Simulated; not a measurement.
**CaCl2: the band gap up the ladder of functionals**

One table from this session's results is given with a row withheld; the runs are named, their logs left out.

Program: an electronic-structure code. PAW datasets, plane waves. No spin polarisation and no zero-point or thermal motion.

### The cell

The cell was relaxed beforehand with r2SCAN.

The symmetry is P4_2/mnm (No. 136, tetragonal); a = 6.405 Å, c = 4.164 Å in the conventional setting, 28.48 Å³ an atom. Around Ca lie 6 Cl at 2.74 Å; around Cl lie 3 Ca at 2.74 Å.

Structure file:

```xyz
6
Lattice="6.4052 0.0000 0.0000 0.0000 6.4052 0.0000 0.0000 0.0000 4.1644" Properties=species:S:1:pos:R:3 pbc="T T T"
Ca    3.2026    3.2026    2.0822
Ca    0.0000    0.0000    0.0000
Cl    4.4650    4.4650    0.0000
Cl    5.1429    1.2623    2.0822
Cl    1.9403    1.9403    0.0000
Cl    1.2623    5.1429    2.0822
```

The first run:

File input.yaml:

```yaml
crystal:
  lattice:
    - [6.4052386734, 0.0, 0.0]
    - [0.0, 6.4052386734, 0.0]
    - [0.0, 0.0, 4.1643884477]
  atoms:
    - { symbol: Ca, position: [0.5, 0.5, 0.5] }
    - { symbol: Ca, position: [0.0, 0.0, 0.0] }
    - { symbol: Cl, position: [0.6970787061, 0.6970787061, 0.0] }
    - { symbol: Cl, position: [0.8029212939, 0.1970787061, 0.5] }
    - { symbol: Cl, position: [0.3029212939, 0.3029212939, 0.0] }
    - { symbol: Cl, position: [0.1970787061, 0.8029212939, 0.5] }
kpoints:
  mp_grid: { grid: [4, 4, 6] }
  band_path:
    path:
      - [[0.0, 0.0, 0.0], [3.773020999412e-52, 0.5, 0.0], [0.5, 0.5, 0.0], [0.0, 0.0, 0.0], [0.0, 0.0, 0.5], [3.773020999412e-52, 0.5, 0.5], [0.5, 0.5, 0.5], [0.0, 0.0, 0.5]]
      - [[3.773020999412e-52, 0.5, 0.0], [3.773020999412e-52, 0.5, 0.5]]
      - [[0.5, 0.5, 0.0], [0.5, 0.5, 0.5]]
    npoints: 10
hamiltonian:
  xc: pbe
scf:
  occupations: { method: fermi_dirac, width: 0.02 }
  n_extra_bands: 5
output:
  forces: true
  stress: true
  eigenvalues: true
  write_density: true
  write_potential: true
  elf: true
  volumetric_format: npy
```

Started as:

```
$ dft run input.yaml --threads 4 --pin off --max-ram 5529MiB --backend cpu --events-out ev --progress --plain --runs-dir out
```

Steps of the session up to this table: PBE bands along the symmetry lines; Single point with r2SCAN; HSE06; PBE0 at the same geometry; LDA; DDH-PBE0 at the same geometry; LC-ωPBE.

One table of the session follows, with a row left open; its other results are not shown here.

```
   level  gap (eV)
     PBE      5.33
  r2SCAN      5.92
   HSE06      6.90
    PBE0         ?
     LDA      5.04
DDH-PBE0      8.58
 LC-ωPBE     12.35
```

**Question.** Estimate the row for PBE0.

**Answer.** gap (eV): 7.64. In the column «gap (eV)» it lies between HSE06 (6.90) and DDH-PBE0 (8.58).

Meshes: PBE 4×4×6, r2SCAN 4×4×6, HSE06 2×2×4, PBE0 2×2×4, LDA 4×4×6, DDH-PBE0 2×2×4, LC-ωPBE 2×2×4.

What this shows: LDA gives the least gap, 5.04 eV, and LC-ωPBE the largest, 12.35 eV. PBE reaches 77 % of the HSE06 value, and r2SCAN 86 %. PBE0 lies 0.74 eV above HSE06, which differs from it by screening the long-range exchange.

Caveats from the session: Warnings in the runs' records: stress exchange threshold loose, stress scf threshold loose.

Run times: 7 timed runs behind this (inputs of 6 atoms) took 0.8 to 18 s of wall time each (median 8.8 s), on 4 threads of AMD EPYC 9R45 (Zen 5). Of these: LDA single point, 0.8 s; PBE band structure, 1.5 s; r2SCAN single point, 1.6 s; LC-wPBE single point, 8.8 s; HSE06 single point, 13 s; PBE0 single point, 13 s. Each time covers all that its run computed. The hosts were shared, so the times are rough. The program was a development build.
